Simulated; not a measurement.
# CaMg₂N₂: do energies and stresses tell the same story?

The calculation used DFT r2SCAN, scalar-relativistic, plane waves, PAW.

Settings: cutoff 500 eV, Γ-centred mesh 9×9×4 on the computed 5-atom cell, Gaussian smearing of 0.02 eV; no spin polarisation.

Relaxed cell: P-3m1, a = 3.530 Å, b = 3.530 Å, c = 6.055 Å, α = 90.00°, β = 90.00°, γ = 120.00°, 5 atoms in the primitive cell. Whether it is the stable form of this composition wasn't checked.

Energies at zero smearing and pressures from the stress tensor, at volumes with shape and atoms relaxed:
```json
{"V (Å³/atom)": "12.285", "E − E(first) (meV/atom)": "0.00", "P (GPa)": "7.74"}
{"V (Å³/atom)": "12.677", "E − E(first) (meV/atom)": "-13.71", "P (GPa)": "3.58"}
{"V (Å³/atom)": "13.069", "E − E(first) (meV/atom)": "-17.98", "P (GPa)": "0.01"}
{"V (Å³/atom)": "13.461", "E − E(first) (meV/atom)": "-14.16", "P (GPa)": "-3.06"}
{"V (Å³/atom)": "13.853", "E − E(first) (meV/atom)": "-3.37", "P (GPa)": "-5.69"}
```

Check P = −dE/dV between neighbouring volumes, and get the bulk modulus from the pressures alone.

With 1 eV/Å³ = 160.2 GPa:
```json
{"middle V (Å³/atom)": "12.481", "−ΔE/ΔV (GPa)": "5.603", "mean P (GPa)": "5.659"}
{"middle V (Å³/atom)": "12.873", "−ΔE/ΔV (GPa)": "1.746", "mean P (GPa)": "1.792"}
{"middle V (Å³/atom)": "13.265", "−ΔE/ΔV (GPa)": "-1.564", "mean P (GPa)": "-1.525"}
{"middle V (Å³/atom)": "13.657", "−ΔE/ΔV (GPa)": "-4.408", "mean P (GPa)": "-4.373"}
```

The two differ by 0.06 GPa at most. The mean of two end pressures misses the average over a step by about ΔV² P″/12, up to 0.05 GPa here; with that taken off 0.00 GPa remains. Around V = 13.069 Å³/atom, the two neighbours give B = −V ΔP/ΔV = 13.069 × 6.63 / 0.784 = 110.6 GPa, against B0 = 110.1 GPa from the Birch–Murnaghan fit of the energies.

Cost: 6 runs of about 7 core-minutes in all, on Arm Neoverse N1 (shared hosts).